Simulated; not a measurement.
**Field gradients of RuSe2 from run to run**

Cell of run 1: a structure deposited in the COD, taken as it stands.

Space group Pa-3 (No. 205); a = 5.9336 Å.

| site | Wyckoff | site symmetry | x | y | z |
| --- | --- | --- | --- | --- | --- |
| Ru | 4a | .-3. | 0.0000 | 0.0000 | 0.0000 |
| Se | 8c | .3. | 0.3806 | 0.3806 | 0.3806 |

One atom of each set is listed.

Relaxed positions (PBE, cell held):

Ru (0.0000, 0.0000, 0.0000)
Se (0.3792, 0.3792, 0.3792)

All runs are DFT with the program (plane waves and PAW, scalar-relativistic unless spin–orbit coupling is named, Γ-centred meshes, Fermi–Dirac smearing where given) in this cell. Start moments of run 1 as typed (μB): 2 on each Ru, none on the rest.

Run 1: PBE, parallel start moments, atoms as given; 420 eV, 5×5×5 k-points, smearing 0.02 eV.
Run 2: PBE, parallel start moments, atoms relaxed; 420 eV, 5×5×5 k-points, smearing 0.02 eV.
Run 3: r2SCAN, parallel start moments, at the relaxed atoms; 500 eV, 5×5×5 k-points, smearing 0.02 eV.

| run | Ru V_zz (η) | Se V_zz (η) |
| --- | --- | --- |
| 1 | -5.71 (0.00) | 26.4 (0.00) |
| 2 | -5.91 (0.00) | 25.9 (0.00) |
| 3 | ? | ? |

V_zz in 10²¹ V/m².

Problem. Estimate the row of run 3.

Solution. Ru: -5.80 (0.00); Se: 28.8 (0.00). It lies nearest to run 1, from whose tensors on these sites it differs by 2.42 at most (largest principal value of the difference, on Se). Taken one at a time, the functional (r2SCAN with its higher cutoff) moves the tensors on these sites by up to 2.89 (largest principal value of the change, on Se), the positions of the atoms (as given or relaxed) by 0.47 (Se).

Without spin–orbit coupling (the program notes it for Ru) the gradients can shift by some per cent, and by up to a factor of two, as the program warns. With these PAW files V_zz is typically within 2 to 3 % of all-electron values, but misses above 10 % occur on Ru. In run 3 the program didn't check the stability of the electronic state in full, so a lower one may lie near. In runs 1, 2, 3 the gap is small for the k-mesh or the smearing, and small gradients can still move by 0.1 × 10²¹ V/m² or more. In runs 1, 2, 3 the start moments die out. In run 1 the atoms aren't at the calculated equilibrium (largest force 0.25 eV/Å).

Cost: 3 timed runs behind this (inputs of 12 atoms) took 65 s to 3 min of wall time each, on one thread of Arm Neoverse V1. Launch command: `dft run input.yaml --threads 1 --pin off --max-ram 3072MiB --backend cpu --events-out ev --progress --plain --runs-dir out`. The hosts were shared with other jobs. The program was a development build.
